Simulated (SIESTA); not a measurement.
Crystal: GaP.

```
CELL_PARAMETERS angstrom
3.84172 0.00000 0.00000
-1.92086 3.32703 0.00000
0.00000 0.00000 6.33293
ATOMIC_POSITIONS crystal
Ga 0.33333 0.66667 0.00005
Ga 0.66667 0.33333 0.50005
P 0.33333 0.66667 0.37395
P 0.66667 0.33333 0.87395
```

Measurements of this composition are mostly on another form, of space group No. 216.

Program: SIESTA 5.4.2. Alike in all runs: task band structure; no spin polarisation; cell as given; k mesh 8 × 8 × 4; smearing fermi-dirac 0.05 eV; grid cutoff 800 Ry; energy shift 0.003 Ry.

Order these runs on this cell by their pressure, lowest first.
A. level AM05; potentials or basis PseudoDojo 0.4 standard (PBEsol files), DZP (energy shift 0.003 Ry; two zetas on semicore shells)
B. level BLYP; potentials or basis PseudoDojo 0.4 standard (PBE files), DZP (energy shift 0.003 Ry; two zetas on semicore shells)
C. level LDA; potentials or basis PseudoDojo 0.4 standard (LDA files), DZP (energy shift 0.003 Ry; two zetas on semicore shells)

C (-2.2 GPa), A (0.1 GPa), B (6.8 GPa).

Caveats: the basis of atomic orbitals isn't converged, which shifts pressures, moduli and gaps; the potentials were made for another functional, which shifts forces and pressure (some runs).

Wall-clock times with 4 atoms in the input: BLYP band structure, 1.9 min on one thread of Intel Xeon Platinum 8488C (Sapphire Rapids); LDA band structure, 2.3 min on one thread of Arm Neoverse V1; AM05 band structure, 2.4 min on one thread of Intel Xeon Platinum 8488C (Sapphire Rapids). This isn't a like-for-like benchmark. The hosts were shared with other jobs.
